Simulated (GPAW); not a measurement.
# TiSe (P6_3/mmc) in GPAW: single point with PBE

Aim: the single point of TiSe with PBE.

All numbers are computed with GPAW 26.7.0; they aren't measurements. Logs are shortened: lines on timing, memory, paths and dates and some standing lists are left out, and cuts for length are marked. The log counts tension as positive stress, the text compression.

**1. The structure**

The structure is hexagonal, space group P6_3/mmc (No. 194). Conventional cell: a = 3.559 Å, b = 3.559 Å, c = 6.220 Å, α = 90.00°, β = 90.00°, γ = 120.00°. Se (site symmetry -6m2) has 6 Ti at 2.58 Å as nearest neighbours. Ti (site symmetry -3m) is surrounded by 6 Se at 2.58 Å.

**2. Single point, PBE**

The input, run.py:

```python
from ase.dft.bandgap import bandgap
from ase.io import read, write
from ase.units import GPa
from gpaw import GPAW, PW

atoms = read('POSCAR')

calc = GPAW(mode=PW(500),
            xc='PBE',
            kpts={'size': (7, 7, 4), 'gamma': True},
            occupations={'name': 'fermi-dirac', 'width': 0.05},
            nbands=34,
            maxiter=120,
            txt='gpaw.txt')
atoms.calc = calc
energy = atoms.get_potential_energy()
forces = atoms.get_forces()
stress = atoms.get_stress()
calc.write('gs.gpw')
write('result.traj', atoms)
print(f'Energy: {energy:.6f} eV')
print('Forces (eV/A):')
print(forces.round(4))
print('Stress (GPa):', (stress / GPa).round(3))
print('Fermi level:', round(calc.get_fermi_level(), 4), 'eV')
print(f'Gap: {bandgap(calc)[0]:.4f} eV, direct: {bandgap(calc, direct=True)[0]:.4f} eV')
```

The input, POSCAR:

```
TiSe
1.0
    3.5590000000      0.0000000000      0.0000000000
   -1.7795000000      3.0821844121      0.0000000000
    0.0000000000      0.0000000000      6.2200000000
Se Ti
2 2
Direct
    0.6666666667      0.3333333333      0.7500000000
    0.3333333333      0.6666666667      0.2500000000
    0.0000000000      0.0000000000      0.5000000000
    0.0000000000      0.0000000000      0.0000000000
```

Potentials or basis: GPAW PAW data sets (gpaw-data 1.2.1), pw.

On the command line:

```sh
$ OMP_NUM_THREADS=1 python run.py
```

gpaw.txt:

```text
__  _  _
 | _ |_)|_||  |
 |__||  | ||/\| - 26.7.0

Input parameters:
  mode=PW(ecut=500.0),
  kpts=MonkhorstPack(size=(7, 7, 4), gamma=True),
  maxiter=120,
  nbands=34,
  occupations=Occupations(name='fermi-dirac', width=0.05),
  xc=XC(name='PBE')

Diagonalizing LCAO Hamiltonian
Converting LCAO to pw mode

            Se

       Ti
         Se

       Ti

Atoms  # Å, Bohr magnetons
|   | symbol |         x |        y |        z |    initial magnetic moments |
|---|--------|-----------|----------|----------|-----------------------------|
| 0 |     Se |  1.779500 | 1.027395 | 4.665000 | ( 0.0000,  0.0000,  0.0000) |
| 1 |     Se | -0.000000 | 2.054790 | 1.555000 | ( 0.0000,  0.0000,  0.0000) |
| 2 |     Ti |  0.000000 | 0.000000 | 3.110000 | ( 0.0000,  0.0000,  0.0000) |
| 3 |     Ti |  0.000000 | 0.000000 | 0.000000 | ( 0.0000,  0.0000,  0.0000) |

Unit cell  # Å
| periodic |         x |        y |        z |  lengths |     angles |
|----------|-----------|----------|----------|----------|------------|
|      yes |  3.559000 | 0.000000 | 0.000000 | 3.559000 |  90.000000 |
|      yes | -1.779500 | 3.082184 | 0.000000 | 3.559000 |  90.000000 |
|      yes |  0.000000 | 0.000000 | 6.220000 | 6.220000 | 120.000000 |

Number of symmetries: 12
Symmetry operations  # r_c * U_cc + t_c -> r_c
|    | kind |            matrix            |
|----|------|------------------------------|
|  0 |  σ   |  1, 1, 0,  0,-1, 0,  0, 0, 1 |
|  1 |  S6  |  1, 1, 0, -1, 0, 0,  0, 0,-1 |
|  2 |  E   |  1, 0, 0,  0, 1, 0,  0, 0, 1 |
|  3 |  C2  |  1, 0, 0, -1,-1, 0,  0, 0,-1 |
|  4 |  C2  |  0, 1, 0,  1, 0, 0,  0, 0,-1 |
|  5 |  C3  |  0, 1, 0, -1,-1, 0,  0, 0, 1 |
|  6 |  S6  |  0,-1, 0,  1, 1, 0,  0, 0,-1 |
|  7 |  σ   |  0,-1, 0, -1, 0, 0,  0, 0, 1 |
|  8 |  σ   | -1, 0, 0,  1, 1, 0,  0, 0, 1 |
|  9 |  i   | -1, 0, 0,  0,-1, 0,  0, 0,-1 |
| 10 |  C3  | -1,-1, 0,  1, 0, 0,  0, 0, 1 |
| 11 |  C2  | -1,-1, 0,  0, 1, 0,  0, 0,-1 |

BZ-sampling:
  Number of BZ points: 196
  Number of IBZ points: 28

  Monkhorst-Pack size: [7, 7, 4]
  Monkhorst-Pack shift: [0.0, 0.0, 0.125]

K-points  # in reciprocal-cell coordinates
|     |                                coordinates |     weight |
|-----|--------------------------------------------|------------|
|   0 | (  0.00000000,   0.00000000,   0.00000000) | 0.00510204 |
|   1 | (  0.00000000,   0.00000000,   0.25000000) | 0.01020408 |
|   2 | (  0.00000000,   0.00000000,   0.50000000) | 0.00510204 |
|   3 | (  0.14285714,   0.00000000,  -0.25000000) | 0.03061224 |
|   4 | (  0.14285714,   0.00000000,   0.00000000) | 0.03061224 |
|   5 | (  0.14285714,   0.00000000,   0.25000000) | 0.03061224 |
|   6 | (  0.14285714,   0.00000000,   0.50000000) | 0.03061224 |
|   7 | (  0.28571429,  -0.14285714,   0.00000000) | 0.03061224 |
|   8 | (  0.28571429,  -0.14285714,   0.25000000) | 0.06122449 |
|   9 | (  0.28571429,  -0.14285714,   0.50000000) | 0.03061224 |
| ... |                                            |            |
|  27 | (  0.42857143,   0.42857143,   0.50000000) | 0.03061224 |

Plane wave coefficients: 1786
Cutoff: 500.0 eV

Spin-components: 1 (collinear spins)
Bands:           34
Projectors:      22
Spin-degeneracy: 2
Datatype:        complex128

Parallelization:
  kpt:    1
  domain: 1
  band:   1

Density:
  Valence electrons: 36.0
  Components: 1
  Grid points: [20 20 35]
  Charge: 0.0  # |e|

Potential:
  Grid points: [20 20 35]

species:
  Se:
    name:    Selenium
    Z:       34.0
    valence: 6
    core:    28
    charge:  0.0  # [|e|]
    compensation charges:
      type: gauss
      rc: 0.27  # [Å]
      lmax: 2
    cutoffs:
      filter: 1.77  # [Å]
      core: 2.67  # [Å]
    projectors
    | kind |    occ | energy [eV] | rcut [Å] |
    |------|--------|-------------|----------|
    |   4s |  2.000 |     -17.277 |    0.847 |
    |   4p |  4.000 |      -6.512 |    1.005 |
    |    s |        |       9.935 |    0.847 |
    |    p |        |      20.699 |    1.005 |
    |    d |        |       0.000 |    0.847 |

    Using partial waves for Se as LCAO basis

  Ti:
    name:    Titanium
    Z:       22.0
    valence: 12
    core:    10
    charge:  0.0  # [|e|]
    compensation charges:
      type: gauss
      rc: 0.38  # [Å]
      lmax: 2
    cutoffs:
      filter: 2.23  # [Å]
      core: 1.02  # [Å]
    projectors
    | kind |    occ | energy [eV] | rcut [Å] |
    |------|--------|-------------|----------|
    |   3s |  2.000 |     -62.623 |    1.270 |
    |   4s |  2.000 |      -4.466 |    1.270 |
    |   3p |  6.000 |     -38.862 |    1.058 |
    |   4p |  0.000 |      -1.466 |    1.058 |
    |   3d |  2.000 |      -4.258 |    1.058 |
    |    d |        |      22.953 |    1.058 |

    Using partial waves for Ti as LCAO basis

Reference energy: -178655.092824  # eV

eigensolver:
  PPCG
  Converge bands: occupied
  niter=2

density mixing:
  MSR1-Mixer
  Pratt-step length: 0.05
  Maximum mixing coefficient: 0.75
  Old densities: 10
  SVD Regularization: 0.005
  Good broyden scale: 1.0
  Trust region scale: 1.0
  Backstep threshold: 4.0
  History deletion threshold: 6.0
  Fourier metric: weight=20.0, sigma=0.015

occupation numbers:
  Fermi-Dirac:
    width: 0.0500  # eV

poisson solver:
  ecut: 4000.0  # eV

xc functional:
  name: PBE with 2 nearest neighbor stencil

convergence criteria:
- Maximum [total energy] change in last 3 cyles: 0.0005 eV / valence electron
- Maximum integral of absolute [dens]ity change: 0.0001 electrons / valence electron
- Maximum integral of absolute [eigenst]ate change: 4e-08 eV^2 / valence electron
maximum number of iterations: 120

SCF iterations
|iter     | |      energy | eigst |  dens |
|---------|-|-------------|-------|-------|
|iter:   1| |  -24.417791 | +0.34 |       |
|iter:   2| |  -24.451118 | -2.24 | -1.45 |
|iter:   3| |  -24.617675 | -1.56 | -1.47 |
|iter:   4| |  -24.513114 | -1.77 | -1.56 |
|iter:   5| |  -24.691507 | -2.44 | -1.55 |
|iter:   6| |  -24.400373 | -2.87 | -1.39 |
|iter:   7| |  -24.401105 | -3.78 | -2.34 |
|iter:   8| |  -24.400913c| -4.09 | -2.63 |
|iter:   9| |  -24.400924c| -5.71 | -3.37 |
|iter:  10| |  -24.400921c| -6.88 | -3.93 |
|iter:  11| |  -24.400921c| -7.57c| -4.65c|

Converged in 11 steps
Energy contributions relative to reference atoms: (reference = -178655.092824)

Energy contributions:
  Kinetic:          40.957266
  Coulomb:         -35.959625
  Zero:             -0.277675
  External:          0.000000
  Xc:              -29.107147
  Entropy:          -0.027480
  Spinorbit:         0.000000
  ----------------------------
  Free energy:     -24.414661
  Extrapolated:    -24.400921

dipole moment: (-11.260220, -19.503273, -19.679251)  # |e|*Ang

Fermi level: 10.342
Eigenvalues  # (at kpt = [0.000, 0.000, 0.000])
| band index |      eig [eV] | occ [0-2] |
|------------|---------------|-----------|
|          0 |       -47.036 |     2.000 |
|        ... |               |           |
|         13 |         7.992 |     2.000 |
|         14 |         8.454 |     2.000 |
|         15 |         8.643 |     2.000 |
|         16 |         8.643 |     2.000 |
|         17 |         9.889 |     2.000 |
|         18 |         9.889 |     2.000 |
[... 8 lines left out ...]
|         27 |        14.323 |     0.000 |
|         28 |        17.408 |     0.000 |
|        ... |               |           |
|         33 |        22.325 |     0.000 |

No gap
No difference between direct/indirect transitions

Forces  # eV/Ang
|        x |       y |        z |
|----------|---------|----------|
|  0.00000 | 0.00000 |  0.00015 |  # Se   0
| -0.00000 | 0.00000 | -0.00015 |  # Se   1
| -0.00000 | 0.00000 |  0.00000 |  # Ti   2
|  0.00000 | 0.00000 |  0.00000 |  # Ti   3

Stress tensor  # eV/Ang^3
|         x |         y |         z |
|-----------|-----------|-----------|
| -0.009169 | -0.000000 |  0.000000 |
| -0.000000 | -0.009169 |  0.000000 |
|  0.000000 |  0.000000 | -0.068534 |

# Writing to gs.gpw (mode='')
```

stdout:

```text
Energy: -24.400921 eV
Forces (eV/A):
[[ 0.      0.      0.0002]
 [-0.      0.     -0.0002]
 [-0.      0.      0.    ]
 [ 0.      0.      0.    ]]
Stress (GPa): [ -1.469  -1.469 -10.98    0.      0.     -0.   ]
Fermi level: 10.3421 eV
Gap: 0.0000 eV, direct: 0.0000 eV
```

It took 33 s on 1 thread of Arm Neoverse V2, shared host; peak memory 0.18 GiB.

Results:

```
Free energy            : -24.4147 eV
Pressure               : 4.6 GPa
Band gap on the k mesh : none (metal or under the smearing width)
```

Levels at points of the mesh, in eV from the Fermi level:
```
           k point  band 15  band 16  band 17  band 18  band 19  band 20  band 21  band 22
(0.00, 0.00, 0.00)    -1.89    -1.70    -1.70    -0.45    -0.45    -0.42    -0.42     1.18
(0.00, 0.00, 0.50)    -3.41    -3.41     0.10     0.10     0.10     0.10     0.12     0.12
```

Caveat: the cutoff is short for stress and forces, so pressures can be off by a GPa or more.
